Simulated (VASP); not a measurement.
# BeSe (I-4m2) in VASP: notebook

One crystal, BeSe, is run at these levels: PBE; tasks: single point.

Everything below comes from runs of VASP 6.6.1. Logs are shortened: lines on timing, memory, paths and dates and some standing lists are left out, and cuts for length are marked.

## 1. The cell of the first run

Symmetry: I-4m2, No. 119, tetragonal system. Conventional cell: a = 3.495 Å, b = 3.495 Å, c = 5.070 Å, α = 90.00°, β = 90.00°, γ = 90.00°. Be (site symmetry -4m2) has 4 Se at 2.16 Å as nearest neighbours. Se (site symmetry -4m2) has 4 Be at 2.16 Å as nearest neighbours.

## 2. Single point, PBE (strain -0.0250 x Voigt [1, 1, 0, 0, 0, 0], atoms carried along)

Contents of INCAR:

```
ALGO = Normal
EDIFF = 1E-7
ENCUT = 520
GGA = PE
ISIF = 2
ISMEAR = 0
LASPH = True
LCHARG = True
LELF = True
LREAL = False
LVHAR = True
LWAVE = False
NBANDS = 11
NELM = 60
PREC = Accurate
SIGMA = 0.05
```

Contents of KPOINTS:

```
k-points
0
Gamma
  8 8 8
```

Contents of POSCAR:

```
BeSe
1.0
    0.0000000000      2.4716250000      2.5350000000
    2.4716250000      0.0000000000      2.5350000000
    2.4716250000      2.4716250000      0.0000000000
Be Se
1 1
Direct
    0.0000000000      0.0000000000      0.0000000000
    0.7500000000      0.7500000000      0.7500000000
```

Potentials or basis: VASP PAW PBE potentials, release 64 (Be, Se).

Run with:

```bash
$ cat potpaw_PBE.64/Be/POTCAR potpaw_PBE.64/Se/POTCAR > POTCAR
$ mpirun -np 1 vasp_std > vasp.out
```

OUTCAR:

```text
EDIFF = 1E-7
   ENCUT = 520
   GGA = PE
   ISIF = 2
   ISMEAR = 0
   LASPH = True
   LREAL = False
   NELM = 60
   PREC = Accurate

 ion  position               nearest neighbor table
   1  0.000  0.000  0.000-   2 2.16   2 2.16   2 2.16   2 2.16
   2  0.750  0.750  0.750-   1 2.16   1 2.16   1 2.16   1 2.16

  LATTYP: Found a body centered tetragonal cell.
 ALAT       =     3.4954055961
 C/A-ratio  =     1.4504754486

  Lattice vectors:

 A1 = (  -2.4716250000,   0.0000000000,   2.5350000000)
 A2 = (   2.4716250000,   0.0000000000,   2.5350000000)
 A3 = (   0.0000000000,   2.4716250000,  -2.5350000000)

Analysis of symmetry for initial positions (statically):
=====================================================================
 Subroutine PRICEL returns:
 Original cell was already a primitive cell.

 Routine SETGRP: Setting up the symmetry group for a
 body centered tetragonal supercell.

 Subroutine GETGRP returns: Found  8 space group operations
 (whereof  8 operations were pure point group operations)
 out of a pool of 16 trial point group operations.

The static configuration has the point symmetry D_2d.

Analysis of symmetry for dynamics (positions and initial velocities):
=====================================================================
 Subroutine PRICEL returns:
 Original cell was already a primitive cell.

 Routine SETGRP: Setting up the symmetry group for a
 body centered tetragonal supercell.

 Subroutine GETGRP returns: Found  8 space group operations
 (whereof  8 operations were pure point group operations)
 out of a pool of 16 trial point group operations.

The dynamic configuration has the point symmetry D_2d.

 Subroutine INISYM returns: Found  8 space group operations
 (whereof  8 operations are pure point group operations),
 and found     1 'primitive' translations

----------------------------------------------------------------------------------------

                                     Primitive cell

  volume of cell :      30.9723

  direct lattice vectors                    reciprocal lattice vectors
     0.000000000  2.471625000  2.535000000    -0.202296060  0.202296060  0.197238659
     2.471625000  0.000000000  2.535000000     0.202296060 -0.202296060  0.197238659
     2.471625000  2.471625000  0.000000000     0.202296060  0.202296060 -0.197238659

  length of vectors
     3.540502103  3.540502103  3.495405596     0.347491699  0.347491699  0.347491699

  position of ions in fractional coordinates (direct lattice)
     0.000000000  0.000000000  0.000000000
     0.750000000  0.750000000  0.750000000

  ion indices of the primitive-cell ions
   primitive index   ion index
                 1           1
                 2           2

----------------------------------------------------------------------------------------

 KPOINTS: k-points

Automatic generation of k-mesh.
 Grid dimensions read from file:
 generate k-points for:    8    8    8

 Generating k-lattice:

  Cartesian coordinates                     Fractional coordinates (reciprocal lattice)
    -0.025287008  0.025287008  0.024654832     0.125000000  0.000000000  0.000000000
     0.025287008 -0.025287008  0.024654832     0.000000000  0.125000000  0.000000000
     0.025287008  0.025287008 -0.024654832     0.000000000  0.000000000  0.125000000

  Length of vectors
     0.043436462  0.043436462  0.043436462

  Shift w.r.t. Gamma in fractional coordinates (k-lattice)
     0.000000000  0.000000000  0.000000000

 Subroutine IBZKPT returns following result:
 ===========================================

 Found     59 irreducible k-points:

 Following reciprocal coordinates:
            Coordinates               Weight
  0.000000  0.000000  0.000000      1.000000
  0.125000  0.000000  0.000000      8.000000
  0.250000  0.000000  0.000000      8.000000
  0.375000  0.000000  0.000000      8.000000
  0.500000  0.000000  0.000000      4.000000
  0.125000  0.125000  0.000000      2.000000
[... 16 lines left out ...]
  0.250000  0.000000  0.125000     16.000000
  0.375000  0.000000  0.125000     16.000000
 [... further k-points ...]
   k-points           NKPTS =     59   k-points in BZ     NKDIM =     59   number of bands    NBANDS=     11
   number of dos      NEDOS =    301   number of ions     NIONS =      2
   total plane-waves  NPLWV =  21952
   dimension x,y,z NGX =    28 NGY =   28 NGZ =   28
   dimension x,y,z NGXF=    56 NGYF=   56 NGZF=   56
   ions per type =               1   1
   NGX,Y,Z   is equivalent  to a cutoff of  13.15, 13.15, 13.32 a.u.
   NGXF,Y,Z  is equivalent  to a cutoff of  26.30, 26.30, 26.63 a.u.
 SYSTEM =  unknown system
   PREC   = accura    normal or accurate (medium, high low for compatibility)
   ISTART =      0    job   : 0-new  1-cont  2-samecut
   ICHARG =      2    charge: 1-file 2-atom 10-const
   ISPIN  =      1    spin polarized calculation?
   LNONCOLLINEAR =      F non collinear calculations
   LSORBIT =      F    spin-orbit coupling
   LASPH  =      T    aspherical Exc in radial PAW
   ENCUT  =  520.0 eV  38.22 Ry    6.18 a.u.   6.58  6.58  6.50*2*pi/ulx,y,z
   NELM   =     60;   NELMIN=  2; NELMDL= -5     # of ELM steps
   EDIFF  = 0.1E-06   stopping-criterion for ELM
   LREAL  =      F    real-space projection
   EDIFFG = 0.1E-05   stopping-criterion for IOM
   NSW    =      0    number of steps for IOM
   IBRION =     -1    ionic relax: 0-MD 1-quasi-New 2-CG
   NFREE  =      0    steps in history (QN), initial steepest desc. (CG)
   ISIF   =      2    stress and relaxation
   ISYM   =      2    0-nonsym 1-usesym 2-fastsym
   POTIM  = 0.5000    time-step for ionic-motion
   TEBEG  =    0.0;   TEEND  =   0.0 temperature during run
   PSTRESS=    0.0 pullay stress
   NELECT =       8.0000    total number of electrons
   NUPDOWN=      -1.0000    fix difference up-down
   EMIN   =  10.00;   EMAX   =-10.00  energy-range for DOS
   EFERMI =   0.00;   METHOD = LEGACY
   ISMEAR =     0;   SIGMA  =   0.05  broadening in eV -4-tet -1-fermi 0-gaus
   EFERMI_NEDOS =   21; number of points for ismear=-14 and -15
   IALGO  =     38    algorithm
   IMIX   =      4    mixing-type and parameters
     AMIX     =   0.40;   BMIX     =  1.00
     AMIX_MAG =   1.60;   BMIX_MAG =  1.00
  volume/ion in A,a.u.               =      15.49       104.51
  Fermi-wavevector in a.u.,A,eV,Ry     =   1.042591  1.970210 14.789466  1.086995
  Thomas-Fermi vector in A             =   2.177262
   LORBIT       =      0    0 simple, 1 ext, 2 COOP (PROOUT), +10 PAW based schemes
   GGA     = PE    functional components
   LHFCALC =     F    Hartree Fock is set to
   AEXX    =    0.0000 exact exchange contribution
   IVDW    =     0    specifies the selected vdW correction
   LEPSILON=     F    determine dielectric tensor
   LRPA    =     F    only Hartree local field effects (RPA)
 non-spin polarized calculation
 Gauss-broadening in eV      SIGMA  =   0.05
  energy-cutoff  :      520.00
  volume of cell :       30.97
 maximum number of plane-waves:       869
 NGX is ok and might be reduce to    28
   NGX = 13   NGY = 13   NGZ = 13

 number of electron       8.0000000 magnetization

 Free energy of the ion-electron system (eV)
  ---------------------------------------------------
  ext. energy  EPLUGINS =         0.00000000
  ---------------------------------------------------
  free energy    TOTEN  =        -8.73715893 eV

  energy without entropy =       -8.73715893  energy(sigma->0) =       -8.73715893

 E-fermi :   4.5868     XC(G=0):  -9.8193

 val. band max:        4.3526888928   @ k =   0.0000   0.0000   0.0000
 cond. band min:       6.6314157414   @ k =   0.5000   0.0000   0.5000
 fundamental gap:      2.2787268487
 Fermi energy:         4.5867606713

 k-point     1 :       0.0000    0.0000    0.0000
  band No.  band energies     occupation
      1     -10.1503      2.00000
      2       4.1959      2.00000
      3       4.3527      2.00000
      4       4.3527      2.00000
      5       9.2662      0.00000
      6       9.2662      0.00000
      7       9.3156      0.00000
      8       9.3883      0.00000
      9      16.7503      0.00000
     10      16.8436      0.00000
     11      17.4028      0.00000

 k-point     2 :       0.1250    0.0000    0.0000
  band No.  band energies     occupation
      1      -9.9740      2.00000
      2       2.8626      2.00000
      3       3.9880      2.00000
      4       4.1204      2.00000
      5       9.1498      0.00000
      6       9.6667      0.00000
      7       9.6958      0.00000
      8      10.9857      0.00000
      9      15.8154      0.00000
     10      16.2876      0.00000
     11      16.9022      0.00000

 k-point     3 :       0.2500    0.0000    0.0000
  band No.  band energies     occupation
      1      -9.4884      2.00000
      2       0.5564      2.00000
      3       3.4829      2.00000
      4       3.6753      2.00000
      5       9.0562      0.00000
      6      10.2426      0.00000
      7      10.3026      0.00000
      8      13.2928      0.00000
      9      15.6424      0.00000
     10      15.8293      0.00000
     11      16.7384      0.00000
[... 267 lines left out ...]
 k-point    23 :       0.2500    0.0000    0.1250
  band No.  band energies     occupation
      1      -9.5230      2.00000
      2       1.2629      2.00000
      3       2.9833      2.00000
      4       3.2982      2.00000
      5       8.8326      0.00000
      6      10.5496      0.00000
      7      11.2503      0.00000
      8      11.8345      0.00000
      9      14.9065      0.00000
     10      17.1353      0.00000
     11      17.9982      0.00000

 k-point    24 :       0.3750    0.0000    0.1250
  band No.  band energies     occupation
      1      -8.9351      2.00000
      2      -0.6758      2.00000
      3       2.6295      2.00000
      4       2.8178      2.00000
      5       9.0451      0.00000
      6      10.6939      0.00000
      7      11.4003      0.00000
      8      12.5851      0.00000
      9      16.7328      0.00000
     10      17.8863      0.00000
     11      18.3200      0.00000

 [... further k-points ...]

------------------------ aborting loop because EDIFF is reached ----------------------------------------

  FORCE on cell =-STRESS in cart. coord.  units (eV):
  Direction    XX          YY          ZZ          XY          YZ          ZX
  --------------------------------------------------------------------------------------
  -------------------------------------------------------------------------------------
  Total        2.2564459      2.2564459      1.8251605      0.0000000      0.0000000     -0.0000000
  in kB      116.7245968    116.7245968     94.4144649      0.0000000      0.0000000     -0.0000000
  external PRESSURE =     109.2878862 kB  Pullay stress =       0.0000000 kB

 VOLUME and BASIS-vectors are now :
 -----------------------------------------------------------------------------
  energy-cutoff  :      520.00
  volume of cell :       30.97
      direct lattice vectors                 reciprocal lattice vectors
     0.000000000  2.471625000  2.535000000    -0.202296060  0.202296060  0.197238659
     2.471625000  0.000000000  2.535000000     0.202296060 -0.202296060  0.197238659
     2.471625000  2.471625000  0.000000000     0.202296060  0.202296060 -0.197238659

 POSITION                                       TOTAL-FORCE (eV/Angst)
 -----------------------------------------------------------------------------------
      0.00000      0.00000      0.00000        -0.000000     -0.000000     -0.000000
      3.70744      3.70744      3.80250         0.000000      0.000000      0.000000
 -----------------------------------------------------------------------------------
    total drift:                               -0.000000     -0.000000      0.000000

  FREE ENERGIE OF THE ION-ELECTRON SYSTEM (eV)
  ---------------------------------------------------
  free  energy   TOTEN  =        -8.7371589279 eV

  energy  without entropy=       -8.7371589279  energy(sigma->0) =       -8.73715893
```

It took 11 s on 1 thread of AMD EPYC 9R45 (Zen 5), shared host; peak memory 0.14 GiB.

Results:

```yaml
Free_energy: -8.7372 eV
Pressure: 10.9 GPa
Band_gap_on_the_k_mesh: 2.28 eV, indirect (least direct gap 4.91 eV)
```

Stress tensor (GPa, compression positive):
```
11.67  0.00  0.00
 0.00 11.67  0.00
 0.00  0.00  9.44
```

A k mesh can miss the band edges.

## 3. Single point, PBE (strain +0.0875 x Voigt [1, 1, 0, 0, 0, 0], atoms carried along)

Contents of INCAR:

```
SYSTEM = BeSe
PREC = Accurate
ENCUT = 520
EDIFF = 1E-7
ISMEAR = 0
SIGMA = 0.05
LREAL = .FALSE.
LASPH = .TRUE.
NELM = 60
ALGO = Normal
ISIF = 2
LWAVE = .FALSE.
LCHARG = .FALSE.
GGA = PE
NBANDS = 11
```

Contents of KPOINTS:

```
Automatic mesh
0
G
  8 8 8
  0 0 0
```

Contents of POSCAR:

```
BeSe
1.0
    0.0000000000      2.7568125000      2.5350000000
    2.7568125000      0.0000000000      2.5350000000
    2.7568125000      2.7568125000      0.0000000000
Be Se
1 1
Direct
    0.0000000000      0.0000000000      0.0000000000
    0.7500000000      0.7500000000      0.7500000000
```

Potentials or basis: VASP PAW PBE potentials, release 64 (Be, Se).

Run with:

```bash
$ cat potpaw_PBE.64/Be/POTCAR potpaw_PBE.64/Se/POTCAR > POTCAR
$ mpirun -np 1 vasp_std > vasp.out
```

OUTCAR:

```text
SYSTEM = BeSe
   PREC = Accurate
   ENCUT = 520
   EDIFF = 1E-7
   ISMEAR = 0
   LREAL = .FALSE.
   LASPH = .TRUE.
   NELM = 60
   ISIF = 2
   GGA = PE

 ion  position               nearest neighbor table
   1  0.000  0.000  0.000-   2 2.33   2 2.33   2 2.33   2 2.33
   2  0.750  0.750  0.750-   1 2.33   1 2.33   1 2.33   1 2.33

  LATTYP: Found a body centered tetragonal cell.
 ALAT       =     3.8987216264
 C/A-ratio  =     1.3004262643

  Lattice vectors:

 A1 = (   0.0000000000,  -2.7568125000,  -2.5350000000)
 A2 = (   0.0000000000,   2.7568125000,  -2.5350000000)
 A3 = (   2.7568125000,   0.0000000000,   2.5350000000)

Analysis of symmetry for initial positions (statically):
=====================================================================
 Subroutine PRICEL returns:
 Original cell was already a primitive cell.

 Routine SETGRP: Setting up the symmetry group for a
 body centered tetragonal supercell.

 Subroutine GETGRP returns: Found  8 space group operations
 (whereof  8 operations were pure point group operations)
 out of a pool of 16 trial point group operations.

The static configuration has the point symmetry D_2d.
[... 172 lines left out ...]
      2       2.1431      2.00000
      3       2.1431      2.00000
      4       2.4919      2.00000
      5       5.7162      0.00000
      6       7.1935      0.00000
      7       7.3556      0.00000
      8       7.3556      0.00000
      9      13.5706      0.00000
     10      13.6264      0.00000
     11      15.0016      0.00000
[... 309 lines left out ...]
 k-point    24 :       0.3750   -0.0000    0.1250
  band No.  band energies     occupation
      1      -9.9922      2.00000
      2      -1.6606      2.00000
      3       0.8798      2.00000
      4       1.3369      2.00000
      5       6.7800      0.00000
      6       7.8518      0.00000
      7       9.1004      0.00000
      8      10.1862      0.00000
      9      13.2489      0.00000
     10      14.3531      0.00000
     11      15.4181      0.00000

 [... further k-points ...]

------------------------ aborting loop because EDIFF is reached ----------------------------------------

  FORCE on cell =-STRESS in cart. coord.  units (eV):
  Direction    XX          YY          ZZ          XY          YZ          ZX
  --------------------------------------------------------------------------------------
  -------------------------------------------------------------------------------------
  Total       -1.9520364     -1.9520364     -0.6733717      0.0000000      0.0000000     -0.0000000
  in kB      -81.1663593    -81.1663593    -27.9990325      0.0000000      0.0000000     -0.0000000
  external PRESSURE =     -63.4439170 kB  Pullay stress =       0.0000000 kB

 VOLUME and BASIS-vectors are now :
 -----------------------------------------------------------------------------
  energy-cutoff  :      520.00
  volume of cell :       38.53
      direct lattice vectors                 reciprocal lattice vectors
     0.000000000  2.756812500  2.535000000    -0.181368882  0.181368882  0.197238659
     2.756812500  0.000000000  2.535000000     0.181368882 -0.181368882  0.197238659
     2.756812500  2.756812500  0.000000000     0.181368882  0.181368882 -0.197238659

 POSITION                                       TOTAL-FORCE (eV/Angst)
 -----------------------------------------------------------------------------------
      0.00000      0.00000      0.00000        -0.000000     -0.000000     -0.000000
      4.13522      4.13522      3.80250         0.000000      0.000000      0.000000
 -----------------------------------------------------------------------------------
    total drift:                               -0.000000     -0.000000      0.000000

  FREE ENERGIE OF THE ION-ELECTRON SYSTEM (eV)
  ---------------------------------------------------
  free  energy   TOTEN  =        -8.7418766068 eV

  energy  without entropy=       -8.7418766068  energy(sigma->0) =       -8.74187661
```

OSZICAR:

```text
N       E                     dE             d eps       ncg     rms          rms(c)
DAV:   1     0.214922470447E+02    0.21492E+02   -0.34691E+03  1298   0.596E+02
DAV:   2    -0.735973845366E+01   -0.28852E+02   -0.27769E+02  1661   0.103E+02
DAV:   3    -0.880320349104E+01   -0.14435E+01   -0.14403E+01  1704   0.240E+01
DAV:   4    -0.880994028961E+01   -0.67368E-02   -0.67360E-02  1521   0.183E+00
DAV:   5    -0.880996442715E+01   -0.24138E-04   -0.24137E-04  1650   0.115E-01    0.289E+00
DAV:   6    -0.875605047268E+01    0.53914E-01   -0.49978E-02  1451   0.100E+00    0.182E+00
DAV:   7    -0.874045426386E+01    0.15596E-01   -0.57040E-02  1453   0.121E+00    0.308E-01
DAV:   8    -0.874156208016E+01   -0.11078E-02   -0.24766E-03  1517   0.232E-01    0.761E-02
DAV:   9    -0.874186027952E+01   -0.29820E-03   -0.43137E-04  1527   0.124E-01    0.358E-02
DAV:  10    -0.874187054905E+01   -0.10270E-04   -0.51896E-05  1642   0.316E-02    0.770E-03
DAV:  11    -0.874187632405E+01   -0.57750E-05   -0.13049E-05  1531   0.190E-02    0.216E-03
DAV:  12    -0.874187652009E+01   -0.19604E-06   -0.58052E-07  1634   0.462E-03    0.738E-04
DAV:  13    -0.874187660677E+01   -0.86678E-07   -0.61260E-08  1442   0.119E-03
   1 F= -.87418766E+01 E0= -.87418766E+01  d E =-.650468E-14
```

stdout:

```text
POSCAR found type information on POSCAR BeSe
 POSCAR found :  2 types and       2 ions
 scaLAPACK will be used
 LDA part: xc-table for (Slater+PW92), standard interpolation
 POSCAR, INCAR and KPOINTS ok, starting setup
 FFT: planning ... GRIDC
 FFT: planning ... GRID_SOFT
 FFT: planning ... GRID
 WAVECAR not read
 entering main loop
```

Wall time 12 s (1 thread of AMD EPYC 9R45 (Zen 5), shared host); peak memory 0.14 GiB.

What came out:

```
Free energy            : -8.7419 eV
Pressure               : -6.3 GPa
Band gap on the k mesh : 2.35 eV, indirect (least direct gap 3.22 eV)
```

A k mesh can miss the band edges.

(Part 1 of 2 ends here.)
